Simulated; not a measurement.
## InBi under changes of volume

One of the cells (29.752 Å³/atom); the others are scaled copies at fixed shape and fractional positions:

```
Bi In
1.0
     4.95890    0.00000    0.00000
     0.00000    4.95890    0.00000
     0.00000    0.00000    4.83960
Bi In
2 2
Direct
  0.50000 0.00000 0.60820
  0.00000 0.50000 0.39180
  0.50000 0.50000 0.00000
  0.00000 0.00000 0.00000
```

* Program: an electronic-structure code
* Functional: PBE
* Potentials or basis: built-in PAW
* Cutoff: 420 eV (not typed: the program's choice for these potentials)
* k mesh: 6 × 6 × 6
* Occupations: fermi-dirac, width 0.05 eV
* Spin: spin-orbit coupling, no magnetisation

```tsv
volume (Å³/atom)	energy over the lowest point (meV/atom)	pressure (GPa)	largest force (eV/Å)
27.967	65.43	6.4	0.312
28.562	44.39	5.0	0.237
29.157	?	?	?
29.752	15.86	2.8	0.106
30.347	7.39	1.8	0.049
30.942	2.22	1.0	0.003
31.537	0.00	0.2	0.050
```

Task: What does the run at 29.157 Å³/atom give?

Result: Energy over the lowest point 28.04 meV/atom; pressure 3.8 GPa; largest force 0.169 eV/Å.

Worked out: A Birch-Murnaghan fit of order 3 (a polynomial in V^(-2/3)) to the other rows has its minimum at 31.74 Å³/atom, just outside them, with B0 = V·E''(V) = 36 GPa and B' = 5.2 at fixed shape and positions, which overstates the stiffness. It gives 28.04 meV/atom at 29.157 Å³/atom, against the run's 28.04, and -dE/dV = 3.8 GPa, against 3.8.

Energies are extrapolated to zero smearing.

Timing: 7 timed runs behind this (PBE single point with spin-orbit coupling; inputs of 4 atoms) needed 30 to 49 s of wall time each (median 32 s), on 2 threads of Arm Neoverse V1. Launch command: `dft run input.yaml --threads 2 --pin off --max-ram 5120MiB --backend cpu --events-out ev --progress --plain --runs-dir out`. The hosts were shared, and the program was a development build.
